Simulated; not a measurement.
**ZrPbO3 under changes of volume**

One of the cells (14.912 Å³/atom); the others are scaled copies at fixed shape and fractional positions:

```
Pb Zr O
1.0
     4.20893    0.00000    0.00000
     0.00000    4.20893    0.00000
     0.00000    0.00000    4.20893
Pb Zr O
1 1 3
Direct
  0.50000 0.50000 0.50000
  0.00000 0.00000 0.00000
  0.00000 0.50000 0.00000
  0.00000 0.00000 0.50000
  0.50000 0.00000 0.00000
```

The cell is a database's computed one.

| Quantity | Value |
| --- | --- |
| Program | unnamed code |
| Functional | PBEsol |
| Potentials or basis | all-electron LAPW, scalar-relativistic |
| Cutoff | 343 eV (chosen from the basis error) |
| Basis error allowed | 0.001 eV/atom |
| k mesh | 6 × 6 × 6 |
| Occupations | fermi-dirac, width 0.05 eV |
| Spin | no spin polarisation |

```csv
volume (Å³/atom),energy over the lowest point (meV/atom),pressure (GPa),gap on the mesh (eV)
14.018,0.82,2.3,2.36
14.316,0.00,-1.3,2.31
14.614,5.53,-4.5,2.25
14.912,16.73,-7.4,2.19
15.211,32.99,-10.0,2.14
15.509,?,?,?
15.807,78.58,-14.3,2.03
```

Problem. What does the run at 15.509 Å³/atom give?

Solution. Energy over the lowest point 53.77 meV/atom; pressure -12.3 GPa; gap on the mesh 2.08 eV.

Worked out: A Birch-Murnaghan fit of order 3 (a polynomial in V^(-2/3)) to the other rows has its minimum at 14.20 Å³/atom with B0 = V·E''(V) = 169 GPa and B' = 4.4. It gives 53.77 meV/atom at 15.509 Å³/atom, against the run's 53.77, and -dE/dV = -12.3 GPa, against -12.3. A straight line through the other rows of the gap, of slope -2.77 eV per unit of ln V, gives 2.08 eV, against the run's 2.08.

Energies are extrapolated to zero smearing.

Caveats: spin-orbit coupling is left out, which as a rule narrows the gap of such compounds by several tenths of an eV.

A mesh can miss the band edges.

Cost: 7 timed runs behind this (PBEsol single point; inputs of 5 atoms) took 11 s of wall time each, on 4 threads of Arm Neoverse V1. Launch command: `dft run input.yaml --threads 4 --pin off --max-ram 12288MiB --backend cpu --events-out ev --progress --plain --runs-dir out`. The hosts were shared, so the times are rough. The program was a development build.
